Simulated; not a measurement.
# Nb2WSe6: tuning algorithm

Aim: find the choice of algorithm that runs Nb2WSe6 fastest, at PBEsol. This setting moves, with any that are tied to it; all else stays.

Everything below comes from runs of the program. Logs are shortened: lines on timing, memory, paths and dates and some standing lists are left out, and cuts for length are marked.

### Step 1. The structure

The cell holds a slab with vacuum, 9 atoms: a = 3.396 Å, b = 3.396 Å, c = 31.897 Å, α = 90.00°, β = 90.00°, γ = 120.00°.

### Step 2. With algorithm auto

Contents of input.yaml:

```yaml
crystal:
  lattice:
    - [3.3963738573, 0.0, 0.0]
    - [-1.6981869286, 2.9413460412, 0.0]
    - [0.0, 0.0, 31.8967421902]
  atoms:
    - { symbol: Se, position: [0.66666667, 0.33333334, 0.2351337311] }
    - { symbol: Nb, position: [0.0, 0.0, 0.2889985924] }
    - { symbol: Se, position: [0.66666667, 0.33333334, 0.3428634537] }
    - { symbol: Se, position: [0.0, 0.0, 0.4481573762] }
    - { symbol: W, position: [0.66666667, 0.33333334, 0.5] }
    - { symbol: Se, position: [0.0, 0.0, 0.5518426238] }
    - { symbol: Se, position: [0.66666667, 0.33333334, 0.6571365463] }
    - { symbol: Nb, position: [0.0, 0.0, 0.7110014076] }
    - { symbol: Se, position: [0.66666667, 0.33333334, 0.7648662689] }
hamiltonian:
  xc: pbesol
  pseudopotentials: { kind: paw }
kpoints:
  mp_grid: { grid: [7, 7, 1] }
scf:
  occupations: { method: fermi_dirac, width: 0.1 }
  algorithm: auto
output:
  forces: true
  eigenvalues: true
```

Potentials or basis: built-in PAW.

Command:

```
$ dft run input.yaml --threads 16 --pin off --max-ram 65536MiB --backend cpu --events-out ev --progress --plain --runs-dir out
```

Run time: 3 s. Hardware: 16 threads of Arm Neoverse N1, host not shared; peak memory 1.3 GiB.

It converged, with:

```yaml
Free_energy: -51799.6463 eV
Largest_force: 0.502 eV/Å
Band_gap_on_the_k_mesh: none (metal or under the smearing width)
```

### Step 3. With algorithm density_mixing

Edit input.yaml of step 2 so:

```diff
@@ -22,3 +22,3 @@
   occupations: { method: fermi_dirac, width: 0.1 }
-  algorithm: auto
+  algorithm: density_mixing
 output:
```

Potentials or basis: built-in PAW.

Command:

```
$ dft run input.yaml --threads 16 --pin off --max-ram 65536MiB --backend cpu --events-out ev --progress --plain --runs-dir out
```

Wall time 3 s (16 threads of Arm Neoverse N1, host not shared); peak memory 1.3 GiB.

The run converged. Its results:

| Quantity | Value |
| --- | --- |
| Free energy | -51799.6463 eV |
| Largest force | 0.502 eV/Å |
| Band gap on the k mesh | none (metal or under the smearing width) |

### Step 4. With algorithm direct_min

Edit input.yaml of step 3 so:

```diff
@@ -22,3 +22,3 @@
   occupations: { method: fermi_dirac, width: 0.1 }
-  algorithm: density_mixing
+  algorithm: direct_min
 output:
```

Potentials or basis: built-in PAW.

Command:

```
$ dft run input.yaml --threads 16 --pin off --max-ram 65536MiB --backend cpu --events-out ev --progress --plain --runs-dir out
```

Standard output:

```text
Warning: RAYON_NUM_THREADS=56 ignored (pool sized by the plan → 16); use --threads N
Engine: dft, aarch64-unknown-linux-gnu
Pseudopotentials: kind: paw
Pseudopotential: Se, paw, valence charge 16, recommended cutoff 420 eV (normal), Se.paw
Pseudopotential: Nb, paw, valence charge 13, recommended cutoff 420 eV (normal), Nb.paw
Pseudopotential: W, paw, valence charge 14, recommended cutoff 420 eV (normal), W.paw
Functional definition: PBEsol
  exchange = pbesol_x
  correlation = pbesol_c
Crystal: 9 atoms, lattice volume = 318.646 Å³
Basis set: ecut = 420 eV, 6239 PW (Γ), exchange–correlation on 48×48×432 points (8 copies of the dense FFT grid, shifted against one another)
Bands: 82, of which v1, the nominal top of the filled ones, is band 68 counted from 1 (67 counted from 0)
Symmetry: 12 space group operations
Space group: P-6m2 (ITA 187), of the structure as read, at distance tolerance 6.8e-5 Å
k-points: 8 of 49 (time reversal used)
Non-local potential: Se, projectors of the file, l = 0: 2, l = 1: 2, l = 2: 3, l = 3: 1
Non-local potential: Nb, projectors of the file, l = 0: 3, l = 1: 2, l = 2: 2, l = 3: 1
Non-local potential: W, projectors of the file, l = 0: 3, l = 1: 2, l = 2: 2, l = 3: 1
PAW form: soft (Blöchl's): semilocal exchange-correlation on the pseudo side does not see the compensation charge
PAW frozen core: Se, regenerated for the run's functional, and the local potential with it (the file was generated under x = pbe(κ = 0.804, μ = 0.2195149727645171), c = pbe(β = 0.06672455060314922))
PAW frozen core: Nb, regenerated for the run's functional, and the local potential with it (the file was generated under x = pbe(κ = 0.804, μ = 0.2195149727645171), c = pbe(β = 0.06672455060314922))
PAW frozen core: W, regenerated for the run's functional, and the local potential with it (the file was generated under x = pbe(κ = 0.804, μ = 0.2195149727645171), c = pbe(β = 0.06672455060314922))
[... 28 lines left out ...]
  E_band       = -3436.183078
  E_kinetic    = 1946.978317
  E_local      = -149279.281895  (includes V_loc(G=0)·N_el)
  E_nonlocal   = -3309.543398
  E_hartree    = 73747.532976
  E_xc         = -1233.229412
  E_vxc        = -1250.935268  (∫ρ·V_xc dr)
  E_paw        = -25678.813590  (= ΣΔE_a)
  E_vpaw       = 961.527527  (= ΣTr[D̂ρ^β])
  E_aug_tail   = -0.003583  (compensation charges beyond the density's cutoff)
  E_ewald      = 52000.217888
  E_core_change = 6.649913  (= ΣΔE_core)
  E_smearing   = -0.153526  (= −TS)
  E_closure    = -0.000000  (closes the sum)
  Σ components = -51799.646310   (vs F -51799.646310, Δ=0.00e0)
--- Forces (eV/Å), atoms counted from 1 ---
  atom   1  Se     0.00000000     0.00000000     0.49312492
  atom   2  Nb     0.00000000     0.00000000     0.06149462
  atom   3  Se    -0.00000000     0.00000000    -0.50198506
  atom   4  Se     0.00000000    -0.00000000     0.39357085
  atom   5  W      0.00000000     0.00000000    -0.00000000
  atom   6  Se    -0.00000000    -0.00000000    -0.39357085
  atom   7  Se     0.00000000     0.00000000     0.50198506
  atom   8  Nb     0.00000000     0.00000000    -0.06149462
  atom   9  Se    -0.00000000     0.00000000    -0.49312492
  max |Σ_I F_I| component: 9.71e-17 eV/Å
--- Band table (eV; the first three rows and the last of 8) ---
  k-point 0: bands = ["-69.5753", "-50.1738", "-50.1738", "-43.0589", "-43.0589", "-43.0584", "-43.0584", "-43.0289", "-43.0289", "-43.0277", "-43.0277", "-43.0164", "-43.0140", "-42.4984", "-42.4984", "-42.4984", "-42.4984", "-42.4791", "-42.4791", "-42.4791", "-42.4791", "-42.4700", "-42.4700", "-42.4363", "-42.4363", "-42.4363", "-42.4363", "-42.4104", "-42.4104", "-42.4104", "-42.4104", "-42.3989", "-42.3989", "-33.7891", "-33.7355", "-33.7355", "-26.3059", "-26.3059", "-26.1532", "-26.1532", "-26.1532", "-26.1532", "-10.0220", "-9.0892", "-9.0635", "-8.7541", "-8.1458", "-8.1329", "-1.5230", "-0.4164", "-0.2894", "2.0040", "2.0040", "2.1609", "2.9167", "3.0186", "3.0186", "3.0199", "3.0199", "3.0825", "3.0825", "3.5742", "4.0125", "4.0125", "4.0127", "4.0127", "4.4525", "5.1421", "5.1685", "7.1896", "7.1896", "7.4037", "7.4037", "7.7347", "7.7347", "7.7381", "7.7381", "7.8402", "7.8402", "7.8437", "7.8437", "8.9403"]
  k-point 1: bands = ["-69.5741", "-50.1687", "-50.1687", "-43.0587", "-43.0585", "-43.0583", "-43.0578", "-43.0290", "-43.0290", "-43.0281", "-43.0278", "-43.0162", "-43.0138", "-42.4983", "-42.4983", "-42.4979", "-42.4979", "-42.4792", "-42.4792", "-42.4791", "-42.4791", "-42.4697", "-42.4697", "-42.4363", "-42.4363", "-42.4358", "-42.4358", "-42.4105", "-42.4105", "-42.4105", "-42.4105", "-42.3987", "-42.3987", "-33.7827", "-33.7670", "-33.7428", "-26.2926", "-26.2926", "-26.2124", "-26.2124", "-26.1665", "-26.1665", "-9.7586", "-8.8531", "-8.8187", "-8.6179", "-8.0242", "-8.0137", "-1.1861", "-0.1077", "0.0304", "1.2320", "1.7283", "2.2571", "2.2688", "2.2699", "2.4783", "2.5282", "2.6680", "3.2558", "3.2561", "3.3705", "3.5874", "3.5877", "3.8131", "3.9872", "4.2636", "4.8770", "4.9108", "6.7698", "6.8375", "7.0817", "7.2446", "7.2541", "7.4727", "7.4782", "7.5409", "7.5752", "7.6616", "8.1630", "8.1632", "10.0671"]
  k-point 2: bands = ["-69.5714", "-50.1572", "-50.1572", "-43.0587", "-43.0584", "-43.0570", "-43.0566", "-43.0292", "-43.0291", "-43.0288", "-43.0279", "-43.0156", "-43.0131", "-42.4982", "-42.4982", "-42.4967", "-42.4967", "-42.4794", "-42.4794", "-42.4792", "-42.4792", "-42.4691", "-42.4691", "-42.4362", "-42.4362", "-42.4346", "-42.4346", "-42.4108", "-42.4108", "-42.4106", "-42.4106", "-42.3981", "-42.3981", "-33.8370", "-33.7683", "-33.7593", "-26.3429", "-26.3429", "-26.2626", "-26.2626", "-26.1960", "-26.1960", "-9.0877", "-8.3577", "-8.2042", "-8.1791", "-7.7202", "-7.7153", "-0.5979", "-0.0034", "0.3148", "0.4847", "0.7329", "1.1517", "1.1626", "1.4057", "1.4437", "1.9682", "2.8281", "2.8386", "2.8771", "2.8905", "3.2670", "3.4071", "3.5377", "3.7623", "3.7627", "4.2875", "4.2939", "6.4807", "6.6233", "6.9358", "7.1887", "7.2572", "7.2655", "7.4223", "7.9140", "8.0335", "8.3116", "8.7732", "8.7875", "10.7018"]
  k-point 7: bands = ["-69.5684", "-50.1443", "-50.1443", "-43.0579", "-43.0572", "-43.0564", "-43.0563", "-43.0301", "-43.0293", "-43.0287", "-43.0284", "-43.0150", "-43.0124", "-42.4971", "-42.4971", "-42.4963", "-42.4963", "-42.4798", "-42.4798", "-42.4792", "-42.4792", "-42.4685", "-42.4685", "-42.4351", "-42.4351", "-42.4342", "-42.4342", "-42.4112", "-42.4112", "-42.4106", "-42.4106", "-42.3974", "-42.3974", "-33.8700", "-33.8231", "-33.7521", "-26.4028", "-26.4028", "-26.3147", "-26.3147", "-26.2288", "-26.2288", "-8.1544", "-7.8884", "-7.3817", "-7.3813", "-7.2904", "-7.2904", "-0.7995", "-0.5182", "0.2027", "0.2497", "0.2891", "0.3011", "0.6011", "0.8968", "1.1558", "1.4297", "1.4834", "1.7398", "1.7630", "1.9361", "2.0104", "2.5450", "2.9542", "2.9955", "4.2053", "5.0061", "5.0112", "6.0588", "7.0300", "7.0352", "7.2915", "7.3890", "7.8842", "8.0142", "8.1124", "8.1367", "8.8297", "9.2894", "9.4187", "10.3879"]
```

Run time: 14 s. Hardware: 16 threads of Arm Neoverse N1, host not shared; peak memory 1.6 GiB.

What came out:

```yaml
Free_energy: -51799.6463 eV
Largest_force: 0.502 eV/Å
Band_gap_on_the_k_mesh: none (metal or under the smearing width)
```

### Step 5. Result

```tsv
algorithm	energy less the last converged row (meV/atom)	SCF cycles	wall time (s)	peak memory (GiB)
auto	0.00	10	3	1.3
density_mixing	0.00	10	3	1.3
direct_min	0.00	8	14	1.6
```

Fastest here: auto (3 s), level within noise with density_mixing; slowest of those that converged: direct_min (14 s). These are single runs, one after another on one machine, so differences under about a fifth mean little.

Caveats: the PAW data sets come from PBE, with cores solved anew for the run's functional, which leaves a small shift of forces and pressure.
